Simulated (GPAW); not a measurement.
# TlCl (Pm-3m) in GPAW: single point with PBE

Aim: the single point of TlCl with PBE.

Everything below comes from runs of GPAW 26.7.0. Logs are shortened: lines on timing, memory, paths and dates and some standing lists are left out, and cuts for length are marked. The log counts tension as positive stress, the text compression.

**1. The crystal as given**

The structure is cubic, space group Pm-3m (No. 221). Conventional cell: a = 3.834 Å, b = 3.834 Å, c = 3.834 Å, α = 90.00°, β = 90.00°, γ = 90.00°. Around Tl (site symmetry m-3m) lie 8 Cl at 3.32 Å. Cl (site symmetry m-3m) is surrounded by 8 Tl at 3.32 Å.

**2. Single point, PBE**

Input file run.py:

```python
from ase.dft.bandgap import bandgap
from ase.io import read, write
from ase.units import GPa
from gpaw import GPAW, PW

atoms = read('TlCl.cif')

calc = GPAW(mode=PW(340),
            xc='PBE',
            kpts={'size': (6, 6, 6), 'gamma': True},
            occupations={'name': 'fermi-dirac', 'width': 0.05},
            nbands=19,
            convergence={'density': 1e-05, 'energy': 1e-05},
            maxiter=50,
            txt='gpaw.txt')
atoms.calc = calc
energy = atoms.get_potential_energy()
forces = atoms.get_forces()
stress = atoms.get_stress()
calc.write('gs.gpw')
write('result.traj', atoms)
print(f'Energy: {energy:.6f} eV')
print('Forces (eV/A):')
print(forces.round(4))
print('Stress (GPa):', (stress / GPa).round(3))
print('Fermi level:', round(calc.get_fermi_level(), 4), 'eV')
print(f'Gap: {bandgap(calc)[0]:.4f} eV, direct: {bandgap(calc, direct=True)[0]:.4f} eV')
```

Input file TlCl.cif:

```cif
data_TlCl
_cell_length_a 3.83400000
_cell_length_b 3.83400000
_cell_length_c 3.83400000
_cell_angle_alpha 90.00000000
_cell_angle_beta 90.00000000
_cell_angle_gamma 90.00000000
_space_group_name_H-M_alt 'P1'
_space_group_name_Hall 'P 1'
_space_group_IT_number 1
loop_
_space_group_symop_operation_xyz
'x,y,z'
loop_
_atom_site_label
_atom_site_type_symbol
_atom_site_symmetry_multiplicity
_atom_site_Wyckoff_symbol
_atom_site_fract_x
_atom_site_fract_y
_atom_site_fract_z
_atom_site_occupancy
Tl1 Tl 1 a 0.0000000000 0.0000000000 0.0000000000 1
Cl1 Cl 1 a 0.5000000000 0.5000000000 0.5000000000 1
```

Potentials or basis: GPAW PAW data sets (gpaw-data 1.2.1), pw.

Started as:

```
$ OMP_NUM_THREADS=1 python run.py
```

gpaw.txt:

```text
__  _  _
 | _ |_)|_||  |
 |__||  | ||/\| - 26.7.0

Input parameters:
  mode=PW(ecut=340.0),
  convergence={'density': 1e-05, 'energy': 1e-05},
  kpts=MonkhorstPack(size=(6, 6, 6), gamma=True),
  maxiter=50,
  nbands=19,
  occupations=Occupations(name='fermi-dirac', width=0.05),
  xc=XC(name='PBE')

Diagonalizing LCAO Hamiltonian
Converting LCAO to pw mode
   .--------.
  /|        |
 * |        |
 | |  Cl    |
 | |        |
 | .--------.
 |/        /
 Tl-------*

Atoms  # Å, Bohr magnetons
|   | symbol |        x |        y |        z |    initial magnetic moments |
|---|--------|----------|----------|----------|-----------------------------|
| 0 |     Tl | 0.000000 | 0.000000 | 0.000000 | ( 0.0000,  0.0000,  0.0000) |
| 1 |     Cl | 1.917000 | 1.917000 | 1.917000 | ( 0.0000,  0.0000,  0.0000) |

Unit cell  # Å
| periodic |        x |        y |        z |  lengths |    angles |
|----------|----------|----------|----------|----------|-----------|
|      yes | 3.834000 | 0.000000 | 0.000000 | 3.834000 | 90.000000 |
|      yes | 0.000000 | 3.834000 | 0.000000 | 3.834000 | 90.000000 |
|      yes | 0.000000 | 0.000000 | 3.834000 | 3.834000 | 90.000000 |

Number of symmetries: 48
Symmetry operations  # r_c * U_cc + t_c -> r_c
|    | kind |            matrix            |
|----|------|------------------------------|
|  0 |  E   |  1, 0, 0,  0, 1, 0,  0, 0, 1 |
|  1 |  σ   |  1, 0, 0,  0, 1, 0,  0, 0,-1 |
|  2 |  σ   |  1, 0, 0,  0, 0, 1,  0, 1, 0 |
|  3 |  C4  |  1, 0, 0,  0, 0, 1,  0,-1, 0 |
|  4 |  C4  |  1, 0, 0,  0, 0,-1,  0, 1, 0 |
|  5 |  σ   |  1, 0, 0,  0, 0,-1,  0,-1, 0 |
|  6 |  σ   |  1, 0, 0,  0,-1, 0,  0, 0, 1 |
|  7 |  C2  |  1, 0, 0,  0,-1, 0,  0, 0,-1 |
|  8 |  σ   |  0, 1, 0,  1, 0, 0,  0, 0, 1 |
|  9 |  C2  |  0, 1, 0,  1, 0, 0,  0, 0,-1 |
| 10 |  C3  |  0, 1, 0,  0, 0, 1,  1, 0, 0 |
| 11 |  S6  |  0, 1, 0,  0, 0, 1, -1, 0, 0 |
| 12 |  S6  |  0, 1, 0,  0, 0,-1,  1, 0, 0 |
| 13 |  C3  |  0, 1, 0,  0, 0,-1, -1, 0, 0 |
| 14 |  C4  |  0, 1, 0, -1, 0, 0,  0, 0, 1 |
| 15 |  S4  |  0, 1, 0, -1, 0, 0,  0, 0,-1 |
| 16 |  C3  |  0, 0, 1,  1, 0, 0,  0, 1, 0 |
| 17 |  S6  |  0, 0, 1,  1, 0, 0,  0,-1, 0 |
| 18 |  σ   |  0, 0, 1,  0, 1, 0,  1, 0, 0 |
| 19 |  C4  |  0, 0, 1,  0, 1, 0, -1, 0, 0 |
| 20 |  C2  |  0, 0, 1,  0,-1, 0,  1, 0, 0 |
| 21 |  S4  |  0, 0, 1,  0,-1, 0, -1, 0, 0 |
| 22 |  S6  |  0, 0, 1, -1, 0, 0,  0, 1, 0 |
| 23 |  C3  |  0, 0, 1, -1, 0, 0,  0,-1, 0 |
| 24 |  S6  |  0, 0,-1,  1, 0, 0,  0, 1, 0 |
| 25 |  C3  |  0, 0,-1,  1, 0, 0,  0,-1, 0 |
| 26 |  C4  |  0, 0,-1,  0, 1, 0,  1, 0, 0 |
| 27 |  σ   |  0, 0,-1,  0, 1, 0, -1, 0, 0 |
| 28 |  S4  |  0, 0,-1,  0,-1, 0,  1, 0, 0 |
| 29 |  C2  |  0, 0,-1,  0,-1, 0, -1, 0, 0 |
| 30 |  C3  |  0, 0,-1, -1, 0, 0,  0, 1, 0 |
| 31 |  S6  |  0, 0,-1, -1, 0, 0,  0,-1, 0 |
| 32 |  C4  |  0,-1, 0,  1, 0, 0,  0, 0, 1 |
| 33 |  S4  |  0,-1, 0,  1, 0, 0,  0, 0,-1 |
| 34 |  S6  |  0,-1, 0,  0, 0, 1,  1, 0, 0 |
| 35 |  C3  |  0,-1, 0,  0, 0, 1, -1, 0, 0 |
| 36 |  C3  |  0,-1, 0,  0, 0,-1,  1, 0, 0 |
| 37 |  S6  |  0,-1, 0,  0, 0,-1, -1, 0, 0 |
| 38 |  σ   |  0,-1, 0, -1, 0, 0,  0, 0, 1 |
| 39 |  C2  |  0,-1, 0, -1, 0, 0,  0, 0,-1 |
| 40 |  σ   | -1, 0, 0,  0, 1, 0,  0, 0, 1 |
| 41 |  C2  | -1, 0, 0,  0, 1, 0,  0, 0,-1 |
| 42 |  C2  | -1, 0, 0,  0, 0, 1,  0, 1, 0 |
| 43 |  S4  | -1, 0, 0,  0, 0, 1,  0,-1, 0 |
| 44 |  S4  | -1, 0, 0,  0, 0,-1,  0, 1, 0 |
| 45 |  C2  | -1, 0, 0,  0, 0,-1,  0,-1, 0 |
| 46 |  C2  | -1, 0, 0,  0,-1, 0,  0, 0, 1 |
| 47 |  i   | -1, 0, 0,  0,-1, 0,  0, 0,-1 |

BZ-sampling:
  Number of BZ points: 216
[... 64 lines left out ...]
    |    s |        |      17.718 |    1.212 |
    |    p |        |      24.832 |    1.270 |
    |    d |        |      11.695 |    1.191 |

    Using partial waves for Tl as LCAO basis

  Cl:
    name:    Chlorine
    Z:       17.0
    valence: 7
    core:    10
    charge:  0.0  # [|e|]
    compensation charges:
      type: gauss
      rc: 0.25  # [Å]
      lmax: 2
    cutoffs:
      filter: 1.40  # [Å]
      core: 1.49  # [Å]
    projectors
    | kind |    occ | energy [eV] | rcut [Å] |
    |------|--------|-------------|----------|
    |   3s |  2.000 |     -20.689 |    0.794 |
    |   3p |  5.000 |      -8.594 |    0.794 |
    |    s |        |       6.523 |    0.794 |
    |    p |        |      18.617 |    0.794 |
    |    d |        |       0.000 |    0.794 |

    Using partial waves for Cl as LCAO basis

Reference energy: -562599.929667  # eV

eigensolver:
  PPCG
  Converge bands: occupied
  niter=2

density mixing:
  MSR1-Mixer
  Pratt-step length: 0.05
  Maximum mixing coefficient: 0.75
  Old densities: 10
  SVD Regularization: 0.005
  Good broyden scale: 1.0
  Trust region scale: 1.0
  Backstep threshold: 4.0
  History deletion threshold: 6.0
  Fourier metric: weight=20.0, sigma=0.015

occupation numbers:
  Fermi-Dirac:
    width: 0.0500  # eV

poisson solver:
  ecut: 2720.0  # eV

xc functional:
  name: PBE with 2 nearest neighbor stencil

convergence criteria:
- Maximum integral of absolute [dens]ity change: 1e-05 electrons / valence electron
- Maximum [total energy] change in last 3 cyles: 1e-05 eV / valence electron
- Maximum integral of absolute [eigenst]ate change: 4e-08 eV^2 / valence electron
maximum number of iterations: 50

SCF iterations
|iter     | |      energy | eigst |  dens |
|---------|-|-------------|-------|-------|
|iter:   1| |   -6.174582 | -0.88 |       |
|iter:   2| |   -6.096222 | -2.53 | -1.31 |
|iter:   3| |   -5.817757 | -1.92 | -1.35 |
|iter:   4| |   -5.815980 | -3.90 | -1.86 |
|iter:   5| |   -5.816291 | -4.43 | -2.27 |
|iter:   6| |   -5.816355 | -5.96 | -3.05 |
|iter:   7| |   -5.816363c| -6.78 | -3.55 |
|iter:   8| |   -5.816363c| -7.54c| -4.69 |
|iter:   9| |   -5.816363c| -8.01c| -5.20c|

Converged in 9 steps
Energy contributions relative to reference atoms: (reference = -562599.929667)

Energy contributions:
  Kinetic:          17.543571
  Coulomb:         -17.867068
  Zero:              0.463562
  External:          0.000000
  Xc:               -5.956428
  Entropy:          -0.000000
  Spinorbit:         0.000000
  ----------------------------
  Free energy:      -5.816363
  Extrapolated:     -5.816363

dipole moment: (-15.885944, -15.885944, -15.885944)  # |e|*Ang

Fermi level: 4.237
Eigenvalues  # (at kpt = [0.000, 0.000, 0.000])
| band index |      eig [eV] | occ [0-2] |
|------------|---------------|-----------|
|          0 |       -10.499 |     2.000 |
|        ... |               |           |
|          2 |        -6.624 |     2.000 |
|          3 |        -6.380 |     2.000 |
|          4 |        -6.380 |     2.000 |
|          5 |        -6.380 |     2.000 |
|          6 |        -1.248 |     2.000 |
|          7 |         1.749 |     2.000 |
[... 9 lines left out ...]
|         17 |        17.228 |     0.000 |
|         18 |        17.228 |     0.000 |

Gap: 2.037 eV
Transition (v -> c):
  (s=0, k=10, n=9, [0.50, 0.00, 0.00]) -> (s=0, k=10, n=10, [0.50, 0.00, 0.00])
No difference between direct/indirect transitions

Forces  # eV/Ang
|       x |       y |        z |
|---------|---------|----------|
| 0.00000 | 0.00000 | -0.00000 |  # Tl   0
| 0.00000 | 0.00000 |  0.00000 |  # Cl   1

Stress tensor  # eV/Ang^3
|        x |        y |        z |
|----------|----------|----------|
| 0.016764 | 0.000000 | 0.000000 |
| 0.000000 | 0.016764 | 0.000000 |
| 0.000000 | 0.000000 | 0.016764 |

# Writing to gs.gpw (mode='')
```

stdout:

```text
Energy: -5.816363 eV
Forces (eV/A):
[[ 0.  0. -0.]
 [ 0.  0.  0.]]
Stress (GPa): [2.686 2.686 2.686 0.    0.    0.   ]
Fermi level: 4.2369 eV
Gap: 2.0366 eV, direct: 2.0366 eV
```

It took 7 s on 1 thread of AMD EPYC 7B13 (Zen 3), shared host; peak memory 0.14 GiB.

The run converged, but some of its settings lie outside the range that counts as converged, so its numbers aren't taken as properties of the crystal.

What came out:

```yaml
Free_energy: -5.8164 eV
Pressure: -2.7 GPa
Band_gap_on_the_k_mesh: 2.04 eV, direct
```

Caveat: the cutoff is short for stress and forces, so pressures can be off by a GPa or more; spin-orbit coupling is left out, which as a rule narrows the gap of such compounds by several tenths of an eV.
